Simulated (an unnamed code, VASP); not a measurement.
**One calculation of SrTe, two programs**

The input POSCAR:

```
SrTe
1.0
    4.1680915706      0.0000000000      0.0000000000
    0.0000000000      4.1680915706      0.0000000000
    0.0000000000      0.0000000000      4.1680915706
Sr Te
1 1
Direct
    0.0000000000      0.0000000000      0.0000000000
    0.5000000000      0.5000000000      0.5000000000
```

The input INCAR.step1:

```
ALGO     = Normal         # electronic algorithm
EDIFF    = 1E-4           # SCF threshold, eV
ENCUT    = 520            # plane-wave cutoff, eV
GGA      = PE             # functional
ISMEAR   = -1             # smearing method
LASPH    = True           # aspherical terms in the spheres
LCHARG   = False          # write CHGCAR
LREAL    = False          # projectors in reciprocal space
LWAVE    = True           # write WAVECAR
NBANDS   = 15             # bands
NELM     = 60             # most SCF steps
PREC     = Accurate       # precision mode
SIGMA    = 0.01           # smearing width, eV
```

The input INCAR.step2:

```
ALGO     = Normal         # electronic algorithm
EDIFF    = 1E-8           # SCF threshold, eV
ENCUT    = 520            # plane-wave cutoff, eV
ISIF     = 2              # what is computed and relaxed
ISMEAR   = -1             # smearing method
ISTART   = 1            
LASPH    = True           # aspherical terms in the spheres
LCHARG   = False          # write CHGCAR
LEFG     = True         
LMIXTAU  = True         
LREAL    = False          # projectors in reciprocal space
LWAVE    = False          # write WAVECAR
METAGGA  = R2SCAN         # meta-GGA
NBANDS   = 15             # bands
NELM     = 60             # most SCF steps
PREC     = Accurate       # precision mode
SIGMA    = 0.01           # smearing width, eV
```

KPOINTS

```
k-points
0
Gamma
  6 6 6
```

Input for the unnamed code:

```yaml
crystal:
  lattice:
    - [4.1680915706, 0.0, 0.0]
    - [0.0, 4.1680915706, 0.0]
    - [0.0, 0.0, 4.1680915706]
  atoms:
    - { symbol: Sr, position: [0.0, 0.0, 0.0] }
    - { symbol: Te, position: [0.5, 0.5, 0.5] }
kpoints:
  mp_grid: { grid: [6, 6, 6] }
scf:
  occupations: { method: fermi_dirac, width: 0.01 }
hamiltonian:
  xc: r2scan
  pseudopotentials: { kind: paw }
output:
  forces: true
  stress: true
  eigenvalues: true
  efg: { contact_densities: true }
```

Change from the starting cell: volume scaled by 1.06, PAW files.

Alike in both runs: task electric field gradients; functional r2SCAN; k mesh 6 × 6 × 6; occupations fermi-dirac, width 0.01 eV; no spin polarisation.

|  | VASP | unnamed code |
| --- | --- | --- |
| version | VASP 6.6.1 | unnamed code |
| potentials or method | VASP PAW PBE potentials, release 64 (Sr_sv, Te) | PAW with the unnamed code's default frozen-core files, scalar-relativistic |
| plane-wave cutoff (eV) | 520 | 500 |
| valence electrons in the cell | 16 | 26 |

```csv
,VASP,unnamed code,unnamed code less VASP
gap on the k mesh at the Fermi level (eV),0.99,1.00,+0.013
pressure (GPa),-2.1,-2.2,-0.09
Vzz of the field gradient on the site that differs most (V/Å²),0.0,0.0,0.00
```

The two sets of potentials don't hold the same shells in valence. The unnamed code warned: «gradients_without_spin_orbit».

Caveats: the PAW data sets were made with another functional, which shifts forces and pressure a little (VASP); spin-orbit coupling is left out, which moves the levels of the heavy elements. A k mesh can miss the band edges.
